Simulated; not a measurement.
# PtSe2: other elements on the same sites, part 2 of 3

What happens to the structure of PtSe2 under Se → Te? Each swap replaces an element on all its sites; cell and atoms are relaxed again.

DFT PBEsol, scalar-relativistic, plane waves, PAW.

## (4) Second relaxation, mesh chosen anew

Input file input.yaml:

```yaml
crystal:
  lattice:
    - [3.7593610435, 0.0, 0.0]
    - [-1.8796805218, 3.2557021657, 0.0]
    - [0.0, 0.0, 4.8685550584]
  atoms:
    - { symbol: Pt, position: [0.0, 0.0, 0.0] }
    - { symbol: Se, position: [0.6666666667, 0.3333333333, 0.7393682793] }
    - { symbol: Se, position: [0.3333333333, 0.6666666667, 0.2606317207] }
basis:
  ecutwfc: 420
kpoints:
  mp_grid: { grid: [12, 12, 10] }
hamiltonian:
  xc: pbesol
scf:
  occupations: { method: gaussian, width: 0.1 }
output:
  forces: true
  stress: true
  eigenvalues: true
  write_density: true
  write_potential: true
  elf: true
  volumetric_format: npy
relax:
  adjacent_minimum: "off"
  f_tol: 0.005
  max_steps: 80
  cell: { stress_tol: 0.05 }
```

Command:

```sh
$ dft run input.yaml --threads 1 --pin off --max-ram 2560MiB --backend cpu --events-out ev --progress --plain --runs-dir out
```

Standard output:

```text
Warning: RAYON_NUM_THREADS=1 ignored (pool sized by the plan → 1); use --threads N
Engine: dft, x86_64-unknown-linux-gnu
Pseudopotentials: kind: paw
Pseudopotential: Pt, paw, valence charge 18, recommended cutoff 420 eV (normal), Pt.paw
Pseudopotential: Se, paw, valence charge 16, recommended cutoff 420 eV (normal), Se.paw
Functional definition: PBEsol
  exchange = pbesol_x
  correlation = pbesol_c
Crystal: 3 atoms, lattice volume = 59.588 Å³
Basis set: ecut = 420 eV, 1169 PW (Γ), exchange–correlation on 54×54×72 points (8 copies of the dense FFT grid, shifted against one another)
Bands: 30, of which v1, the nominal top of the filled ones, is band 25 counted from 1 (24 counted from 0)
Symmetry: 12 space group operations
Space group: P-3m1 (ITA 164), of the structure as read, at distance tolerance 3.9e-5 Å
k-points: 162 of 1440
Non-local potential: Pt, projectors of the file, l = 0: 3, l = 1: 2, l = 2: 2, l = 3: 1
Non-local potential: Se, projectors of the file, l = 0: 2, l = 1: 2, l = 2: 3, l = 3: 1
PAW form: soft (Blöchl's): semilocal exchange-correlation on the pseudo side does not see the compensation charge
PAW frozen core: Pt, regenerated for the run's functional, and the local potential with it (the file was generated under x = pbe(κ = 0.804, μ = 0.2195149727645171), c = pbe(β = 0.06672455060314922))
PAW frozen core: Se, regenerated for the run's functional, and the local potential with it (the file was generated under x = pbe(κ = 0.804, μ = 0.2195149727645171), c = pbe(β = 0.06672455060314922))
PAW one-centre angular grid: Pt, 590 points (default); XC on 64 Gauss nodes
PAW one-centre angular grid: Se, 590 points (default); XC on 64 Gauss nodes
Initial density: superposition of atomic densities (neutral atoms: chi_scale 0, normalization atom), corrected by the library's trained network
Initial wavefunctions: pseudopotential atomic-orbital guess
Functional: x = pbesol(κ = 0.804, μ = 0.12345679012345678), c = pbesol(β = 0.046)
SCF iter   1: F=—  HF=-23233.471113 eV  |F-HF|=—  |Δ(HF+E_count)|=         —  Δρ=3.65e-3  dr2=8.25e-3  ethr=1.77e-3  ⟨swp⟩=5.4  Hψ=18606  notcnv=0
preconditioner: auto → LDOS  [metal: Δε(μ)=0.037 eV  Ē_g=10.073 eV  σ=0.100 eV  W_gap=0.20  n_scr=22 (ndim 8)  ℏωp=22.6 eV  f_vac=0.026  D(μ)=0.86/eV (n_scr^D=2)  β→1.0]
SCF iter   2: F=—  HF=-23233.472200 eV  |F-HF|=—  |Δ(HF+E_count)|=   1.09e-3  Δρ=2.25e-3  dr2=3.33e-3  ethr=1.65e-5  ⟨swp⟩=2.0  Hψ=10539  notcnv=0  defer=103
SCF iter   3: F=—  HF=-23233.470579 eV  |F-HF|=—  |Δ(HF+E_count)|=   1.62e-3  Δρ=3.38e-4  dr2=8.84e-5  ethr=6.65e-6  ⟨swp⟩=2.0  Hψ=8635  notcnv=0  defer=103
SCF iter   4: F=—  HF=-23233.470561 eV  |F-HF|=—  |Δ(HF+E_count)|=   1.79e-5  Δρ=9.73e-5  dr2=7.62e-6  ethr=1.77e-7  ⟨swp⟩=2.0  Hψ=7408  notcnv=0  defer=103
SCF iter   5: F=—  HF=-23233.470562 eV  |F-HF|=—  |Δ(HF+E_count)|=   6.30e-7  Δρ=1.97e-5  dr2=1.71e-7  ethr=1.52e-8  ⟨swp⟩=2.0  Hψ=6292  notcnv=0  defer=103
SCF iter   6: F=-23233.470562 eV  HF=-23233.470562 eV  |F-HF|=3.81e-9  |Δ(HF+E_count)|=   1.20e-7  Δρ=5.67e-6  dr2=1.91e-8  ethr=2.00e-10  ⟨swp⟩=10.2  Hψ=33587  notcnv=0
SCF 1 converged in 6 iterations: F = -23233.470562 eV  dr2 = 1.91e-8
relax step   1: F+E_penalty+E_count = -23233.47056206 eV  Δ(F+E_penalty+E_count) = +0.000e0 eV  max|allowed force component| = 1.039e-3 eV/Å  Δτ_max = 0.0000 Å  P = -0.005 GPa  Ω = 59.588 Å³  (6 SCF iters, dr2 threshold 1.00e-7 eV, accepted)
Initial density: handed on by an earlier stage of this run
Initial wavefunctions: pseudopotential atomic-orbital guess (no wavefunctions were taken with the density)
iter 1 solved again at ethr=9.31e-8 eV; its pass at ethr=3.10e-3 eV (dr2=4.65e-5 eV) is discarded
SCF iter   1: F=—  HF=-23233.470566 eV  |F-HF|=—  |Δ(HF+E_count)|=         —  Δρ=5.55e-6  dr2=1.83e-8  ethr=9.31e-8  ⟨swp⟩=3.0  Hψ=30149  notcnv=0
preconditioner: auto → LDOS  [metal: Δε(μ)=0.031 eV  Ē_g=10.079 eV  σ=0.100 eV  W_gap=0.17  n_scr=22 (ndim 8)  ℏωp=22.6 eV  f_vac=0.020  D(μ)=0.88/eV (n_scr^D=2)  β→1.0]
SCF iter   2: F=—  HF=-23233.470562 eV  |F-HF|=—  |Δ(HF+E_count)|=   3.48e-6  Δρ=3.03e-6  dr2=7.35e-9  ethr=3.66e-11  ⟨swp⟩=2.5  Hψ=9033  notcnv=0
SCF iter   3: F=—  HF=-23233.470562 eV  |F-HF|=—  |Δ(HF+E_count)|=   2.41e-9  Δρ=8.17e-7  dr2=6.80e-10  ethr=1.47e-11  ⟨swp⟩=2.0  Hψ=8337  notcnv=0
SCF iter   4: F=—  HF=-23233.470562 eV  |F-HF|=—  |Δ(HF+E_count)|=  5.09e-11  Δρ=2.13e-7  dr2=3.93e-11  ethr=1.36e-12  ⟨swp⟩=2.0  Hψ=6380  notcnv=0
SCF iter   5: F=-23233.470562 eV  HF=-23233.470562 eV  |F-HF|=7.28e-12  |Δ(HF+E_count)|=  7.28e-12  Δρ=3.57e-8  dr2=4.59e-13  ethr=1.00e-12  ⟨swp⟩=5.0  Hψ=20698  notcnv=0
SCF 2 converged in 5 iterations: F = -23233.470562 eV  dr2 = 4.59e-13
relax step   2: F+E_penalty+E_count = -23233.47056207 eV  Δ(F+E_penalty+E_count) = -9.230e-9 eV  max|allowed force component| = 1.026e-3 eV/Å  Δτ_max = 0.0000 Å  P = -0.005 GPa  Ω = 59.588 Å³  stress off target by 2.55e-2 GPa  SCF on the basis re-selected at this cell (its energy is not comparable with the rows above)  (5 SCF iters)
basis re-selected at this cell: Δ(F+E_penalty+E_count) = -9.230e-9 eV, ΔP = -0.000 GPa vs the last step (what re-selecting the basis moved, of the pressure what is left beyond the Pulay correction that the steps carried, after the strain that the cell walked since its last selection, with what the two solves' SCF thresholds leave and, on support functions, any second-order correction that the steps lacked; it is no measure of the basis error at this ecutwfc). This SCF's stress stands 2.55e-2 GPa from its target on what of the cell is left free (relax.cell.stress_tol is 5.00e-2 GPa) and its largest allowed force component is 1.03e-3 eV/Å (relax.f_tol is 5.00e-3 eV/Å): within both
SCF converged after 5 iterations
Free energy (F): -23233.470562 eV
Harris-Foulkes:  -23233.470562 eV  (|F-HF|=7.28e-12)
Internal energy: -23233.466165 eV  (E = F + TS)
E sigma→0 (E₀):  -23233.468364 eV
Entropy (-TS):   -0.004397 eV (-1.466 meV/atom)
Fermi energy:    13.475272 eV
--- Per-component energies (eV) ---
  E_band       = -947.995943
  E_kinetic    = 874.610053
  E_local      = -6551.470936  (includes V_loc(G=0)·N_el)
  E_nonlocal   = -980.516639
  E_hartree    = 3033.719536
  E_xc         = -467.324179
  E_vxc        = -499.086521  (∫ρ·V_xc dr)
  E_paw        = -13053.770124  (= ΣΔE_a)
  E_vpaw       = 141.030030  (= ΣTr[D̂ρ^β])
  E_aug_tail   = -0.001030  (compensation charges beyond the density's cutoff)
  E_ewald      = -6091.016729
  E_core_change = 2.303882  (= ΣΔE_core)
  E_smearing   = -0.004397  (= −TS)
  E_closure    = -0.000000  (closes the sum)
  Σ components = -23233.470562   (vs F -23233.470562, Δ=0.00e0)
--- Forces (eV/Å), atoms counted from 1 ---
  atom   1  Pt     0.00000000     0.00000000     0.00000000
  atom   2  Se     0.00000000     0.00000000    -0.00102637
  atom   3  Se    -0.00000000    -0.00000000     0.00102637
  max |Σ_I F_I| component: 1.16e-18 eV/Å
--- Stress (GPa, compression-positive) ---
        0.004689      -0.000000      -0.000000
       -0.000000       0.004689       0.000000
       -0.000000       0.000000      -0.025459
  P = ⅓ Tr σ = -0.0054 GPa (-0.054 kbar)
--- Band table (eV; the first three rows and the last of 162) ---
  k-point 0: bands = ["-85.9629", "-40.1748", "-40.1748", "-40.0779", "-35.1036", "-35.1036", "-35.1010", "-35.1010", "-35.0940", "-35.0940", "-35.0887", "-35.0887", "-35.0868", "-35.0864", "-2.2468", "0.8204", "6.2869", "7.1251", "7.1251", "9.6073", "9.6073", "10.9876", "12.4444", "12.4444", "14.1977", "14.6676", "14.6676", "16.7461", "17.5270", "20.6911"]
  k-point 1: bands = ["-85.9629", "-40.1748", "-40.1748", "-40.0779", "-35.1035", "-35.1035", "-35.1010", "-35.1010", "-35.0939", "-35.0939", "-35.0888", "-35.0888", "-35.0869", "-35.0864", "-2.2003", "0.6976", "6.4517", "7.1331", "7.1331", "9.6019", "9.6019", "10.9807", "12.3703", "12.3703", "13.8884", "14.7805", "14.7805", "16.8523", "17.8230", "20.6519"]
  k-point 2: bands = ["-85.9629", "-40.1748", "-40.1748", "-40.0779", "-35.1033", "-35.1033", "-35.1011", "-35.1011", "-35.0936", "-35.0936", "-35.0892", "-35.0892", "-35.0870", "-35.0863", "-2.0635", "0.3774", "6.8925", "7.1543", "7.1543", "9.5883", "9.5883", "10.9523", "12.1962", "12.1962", "13.2037", "15.0647", "15.0647", "17.1595", "18.4666", "20.5306"]
  k-point 161: bands = ["-85.9627", "-40.1811", "-40.1811", "-40.0773", "-35.1023", "-35.1023", "-35.1022", "-35.1016", "-35.0920", "-35.0917", "-35.0916", "-35.0916", "-35.0860", "-35.0860", "-0.1489", "-0.1489", "6.9850", "6.9850", "7.3617", "9.0812", "9.1058", "9.1058", "9.9594", "10.9821", "10.9821", "15.7395", "15.7395", "20.0464", "20.9831", "20.9890"]
--- Relaxed structure (1 steps of the walk, 1 accepted, 1 SCFs on fresh bases) ---
  F+E_penalty+E_count = -23233.47056207 eV   max|allowed force component| = 1.026e-3 eV/Å   (the final SCF, on the basis selected at the relaxed cell)
  cell:  # Å, volume = 59.5880 Å³
    - [3.7593610435181426, 2.886734807933158e-11, 0.0]
    - [-1.8796805217840713, 3.255702165669854, 0.0]
    - [0.0, 0.0, 4.8685550584]
  atoms:
    - { symbol: Pt, position: [0.0, 0.0, 0.0] }
    - { symbol: Se, position: [0.6666666666666666, 0.33333333333333337, 0.7393682793] }
    - { symbol: Se, position: [0.33333333333333337, 0.6666666666666667, 0.2606317207] }
```

It took 70 s on 1 thread of Intel Xeon at 2.50GHz (Skylake/Cascade Lake), shared host; peak memory 0.54 GiB.

Step by step:

| step | E - E(step 1) (eV/cell) | largest force component (eV/Å) | pressure (GPa) | volume (Å³) |
| --- | --- | --- | --- | --- |
| 1 | 0.0000 | 0.0010 | -0.01 | 59.59 |
| 2 | 0.0000 | 0.0010 | -0.01 | 59.59 |

Step 1 is the start. Step 2 repeats the geometry before it on a plane-wave basis chosen anew for that cell, so its energy need not be comparable with the rows above.

|  | before | after | change |
| --- | --- | --- | --- |
| a (Å) | 3.759 | 3.759 | 0.0 % |
| b (Å) | 3.759 | 3.759 | 0.0 % |
| c (Å) | 4.869 | 4.869 | 0.0 % |
| volume (Å³/atom) | 19.86 | 19.86 | 0.0 % |
| shortest distance (Å) | 2.514 | 2.514 | 0.0 % |
| space group (0.01 Å) | P-3m1 | P-3m1 | same |

The run keeps the 12 symmetry operations of the start, so it could not have lowered the symmetry.

Density in a lattice plane of the grid's cell (edges 3.76 and 4.87 Å, at 0.000 of the third edge), which holds Pt.

Values in e/Å³, 12 rows by 10 columns:
```
 8.84  5.86  1.72  0.46  0.25  0.21  0.25  0.46  1.72  5.86
 2.30  1.42  0.58  0.35  0.31  0.30  0.30  0.35  0.58  1.42
 0.36  0.30  0.24  0.26  0.32  0.36  0.32  0.27  0.24  0.30
 0.10  0.10  0.12  0.18  0.26  0.30  0.25  0.18  0.12  0.10
 0.04  0.04  0.06  0.11  0.16  0.19  0.16  0.11  0.06  0.04
 0.03  0.03  0.05  0.08  0.12  0.14  0.12  0.08  0.05  0.03
 0.04  0.04  0.06  0.11  0.16  0.19  0.16  0.11  0.06  0.04
 0.10  0.10  0.12  0.18  0.25  0.30  0.26  0.18  0.12  0.10
 0.36  0.30  0.24  0.27  0.32  0.36  0.32  0.26  0.24  0.30
 2.30  1.42  0.58  0.35  0.30  0.30  0.31  0.35  0.58  1.42
 8.84  5.86  1.72  0.46  0.25  0.21  0.25  0.46  1.72  5.86
11.99  9.10  2.92  0.56  0.22  0.17  0.22  0.56  2.92  9.10
```
Columns run along the first of these edges and rows up along the second, over one cell in 10 and 12 even steps from the bottom left corner. Atoms in the plane (fractional): Pt at (0.00, 0.00).

ELF in the same plane.

Values, 12 rows by 10 columns:
```
0.69 0.62 0.40 0.28 0.29 0.27 0.29 0.28 0.40 0.62
0.56 0.42 0.28 0.38 0.49 0.50 0.49 0.38 0.28 0.43
0.32 0.28 0.29 0.46 0.58 0.60 0.58 0.46 0.29 0.28
0.17 0.16 0.21 0.40 0.55 0.59 0.55 0.40 0.21 0.16
0.04 0.05 0.09 0.20 0.33 0.38 0.33 0.20 0.09 0.05
0.02 0.02 0.04 0.09 0.15 0.18 0.15 0.09 0.04 0.02
0.04 0.05 0.09 0.20 0.33 0.38 0.33 0.20 0.09 0.05
0.17 0.16 0.21 0.40 0.55 0.59 0.55 0.40 0.21 0.16
0.32 0.28 0.29 0.46 0.58 0.60 0.58 0.46 0.29 0.28
0.56 0.43 0.28 0.38 0.49 0.50 0.49 0.38 0.28 0.42
0.69 0.62 0.40 0.28 0.29 0.27 0.29 0.28 0.40 0.62
0.66 0.69 0.53 0.28 0.20 0.15 0.20 0.28 0.53 0.69
```
Columns run along the first of these edges and rows up along the second, over one cell in 10 and 12 even steps from the bottom left corner. Atoms in the plane (fractional): Pt at (0.00, 0.00).

Both are smooth fields of the valence electrons: close to the nuclei they are not physical.

Maxima of ELF outside the ion cores: 0.87 beside Se, off the lines to its neighbours, 0.9 Å from Se; 0.80 on the Se–Pt line, 0.9 Å from Se.

## (5) Se → Te: the starting cell

Te2Pt starts from the relaxed positions of PtSe2, with all lengths scaled by 1.063, a guess from tabulated radii.

## (6) Quick check of gap, pressure and forces (Te2Pt)

Input file input.yaml:

```yaml
crystal:
  lattice:
    - [3.9975690329, 0.0, 0.0]
    - [-1.9987845165, 3.4619963358, 0.0]
    - [0.0, 0.0, 5.177045969]
  atoms:
    - { symbol: Pt, position: [0.0, 0.0, 0.0] }
    - { symbol: Te, position: [0.6666666667, 0.3333333333, 0.7393682793] }
    - { symbol: Te, position: [0.3333333333, 0.6666666667, 0.2606317207] }
basis:
  ecutwfc: 420
kpoints:
  mp_grid: { grid: [6, 6, 4] }
hamiltonian:
  xc: pbesol
scf:
  occupations: { method: gaussian, width: 0.1 }
output:
  forces: true
  stress: true
  eigenvalues: true
```

Command:

```sh
$ dft run input.yaml --threads 1 --pin off --max-ram 2560MiB --backend cpu --events-out ev --progress --plain --runs-dir out
```

Standard output, cut to the lines that bear on the results:

```text
Warning: RAYON_NUM_THREADS=1 ignored (pool sized by the plan → 1); use --threads N
[...]
Pseudopotentials: kind: paw
Pseudopotential: Pt, paw, valence charge 18, recommended cutoff 420 eV (normal), Pt.paw
Pseudopotential: Te, paw, valence charge 16, recommended cutoff 420 eV (normal), Te.paw
Functional definition: PBEsol
[...]
Crystal: 3 atoms, lattice volume = 71.648 Å³
[...]
Fermi energy:    14.133086 eV
[...]
--- Forces (eV/Å), atoms counted from 1 ---
  atom   1  Pt    -0.00000000     0.00000000     0.00000000
  atom   2  Te     0.00000000     0.00000000    -0.19599988
  atom   3  Te    -0.00000000    -0.00000000     0.19599988
[...]
--- Stress (GPa, compression-positive) ---
        3.025431       0.000000       0.000000
        0.000000       3.025431      -0.000000
        0.000000      -0.000000       1.590011
  P = ⅓ Tr σ = 2.5470 GPa (25.470 kbar)
--- Band table (eV; the first three rows and the last of 24) ---
[...]
```

Wall time 9.7 s (1 thread of Intel Xeon at 2.50GHz (Skylake/Cascade Lake), shared host); peak memory 0.38 GiB.

From the probe: pressure 2.5 GPa, largest force 0.20 eV/Å, gap on this mesh none (metal). By this gap the next run takes a mesh of 12×12×8.

(Part 2 of 3 ends here.)
